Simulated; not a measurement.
TiTe:

```
CELL_PARAMETERS angstrom
3.84200 0.00000 0.00000
-1.92100 3.32727 0.00000
0.00000 0.00000 6.40300
ATOMIC_POSITIONS crystal
Te 0.66667 0.33333 0.75000
Te 0.33333 0.66667 0.25000
Ti 0.00000 0.00000 0.50000
Ti 0.00000 0.00000 0.00000
```

```yaml
Program: an electronic-structure code
Task: relaxation of cell and atoms
Functional: PBE
Dispersion: D3(BJ)
Potentials_or_basis: built-in PAW
Cutoff: "420 eV (not typed: the program's choice for these potentials)"
k_mesh: 8 × 8 × 4
Occupations: fermi-dirac, width 0.05 eV
Spin: no spin polarisation
```

At the start: volume 20.46 Å³/atom.

**Question.** Where does the relaxation end?

**Answer.** It ends after 9 steps and the volume is 20.28 Å³/atom (-0.9 %); space group P6_3/mmc (No. 194, to 0.05 Å).

Step by step:
```csv
step,energy change (eV),largest force (eV/Å),volume (Å³)
1,0.0000,0.0000,81.85
2,-0.1050,0.0000,85.41
3,-0.2382,0.0000,83.92
4,-0.2701,0.0000,80.23
5,-0.2854,0.0000,81.23
6,-0.2860,0.0000,81.06
7,-0.2897,0.0000,81.06
8,-0.2900,0.0000,81.11
9,-0.2900,0.0000,81.11
```

Final structure:
```yaml
crystal:
  lattice:
    - [3.59967, 0.00000, 0.00000]
    - [-1.79983, 3.11741, 0.00000]
    - [0.00000, 0.00000, 7.22757]
  atoms:
    - { symbol: Te, position: [0.66667, 0.33333, 0.75000] }
    - { symbol: Te, position: [0.33333, 0.66667, 0.25000] }
    - { symbol: Ti, position: [0.00000, 0.00000, 0.50000] }
    - { symbol: Ti, position: [0.00000, 0.00000, 0.00000] }
```

Caveat: the plane-wave basis is chosen anew once the cell has moved, so the energies of steps on either side of that aren't comparable; pairwise dispersion overbinds metals, which lowers pressure and volume.

The PBE+D3(BJ) cell relaxation behind this (4 atoms in its input) needed 28 s of wall time on 2 threads of Arm Neoverse V1, with a peak memory of 0.41 GiB. Command: `dft run input.yaml --threads 2 --pin off --max-ram 5632MiB --backend cpu --events-out ev --progress --plain --runs-dir out`. The host was shared, and the program was a development build.
